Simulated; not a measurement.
Crystal: SrFeO3.

```xyz
5
Lattice="3.8288 0.0000 0.0000 0.0000 3.8288 0.0000 0.0000 0.0000 3.8288" Properties=species:S:1:pos:R:3 pbc="T T T"
Sr    0.0000    0.0000    0.0000
Fe    1.9144    1.9144    1.9144
O     1.9144    1.9144    0.0000
O     1.9144    0.0000    1.9144
O     0.0000    1.9144    1.9144
```

The cell is a database's computed one.

| Quantity | Value |
| --- | --- |
| Program | unnamed code |
| Task | relaxation of cell and atoms |
| Functional | PBEsol |
| Potentials or basis | built-in PAW |
| Cutoff | 420 eV (not typed: the program's choice for these potentials) |
| k mesh | 7 × 7 × 7 |
| Occupations | fermi-dirac, width 0.05 eV |
| Spin | collinear spin, ferromagnetic start |
| Starting moments | [0.0, 3.0, 0.0, 0.0, 0.0] μB |

At the start: volume 11.23 Å³/atom.

Q: How do energy, volume and symmetry change on relaxing?

A: It ends after 7 steps and the volume is 10.78 Å³/atom (-4.0 %); space group Pm-3m (No. 221, to 0.05 Å); moment 3.21 μB per cell.

Step by step:
| step | energy change (eV) | largest force (eV/Å) | volume (Å³) |
| --- | --- | --- | --- |
| 1 | 0.0000 | 0.0000 | 56.13 |
| 2 | -0.0459 | 0.0000 | 54.70 |
| 3 | -0.0553 | 0.0000 | 53.85 |
| 4 | -0.0549 | 0.0000 | 53.97 |
| 5 | -0.0468 | 0.0000 | 53.97 |
| 6 | -0.0472 | 0.0000 | 53.89 |
| 7 | -0.0467 | 0.0000 | 53.89 |

Final structure:
```
Sr Fe O
1.0
     3.77729    0.00000    0.00000
     0.00000    3.77729    0.00000
     0.00000    0.00000    3.77729
Sr Fe O
1 1 3
Direct
  0.00000 0.00000 0.00000
  0.50000 0.50000 0.50000
  0.50000 0.50000 0.00000
  0.50000 0.00000 0.50000
  0.00000 0.50000 0.50000
```

Caveat: the plane-wave basis is chosen anew once the cell has moved, so the energies of steps on either side of that aren't comparable; the pressure holds a Pulay correction of +0.8 GPa for the finite cutoff; a cell with one magnetic atom can't hold antiferromagnetic order, which such compounds often take; the PAW data sets come from PBE, with cores solved anew for the run's functional, which leaves a small shift of forces and pressure.

Timing: a run of the PBEsol cell relaxation behind this (5 atoms in its input) took 28 s of wall time on one thread of Intel Xeon at 2.3 GHz, with a peak memory of 0.42 GiB. Launch command: `dft run input.yaml --threads 1 --pin off --max-ram 3584MiB --backend cpu --events-out ev --progress --plain --runs-dir out`. The host was shared, so the time is rough. The program was a development build.
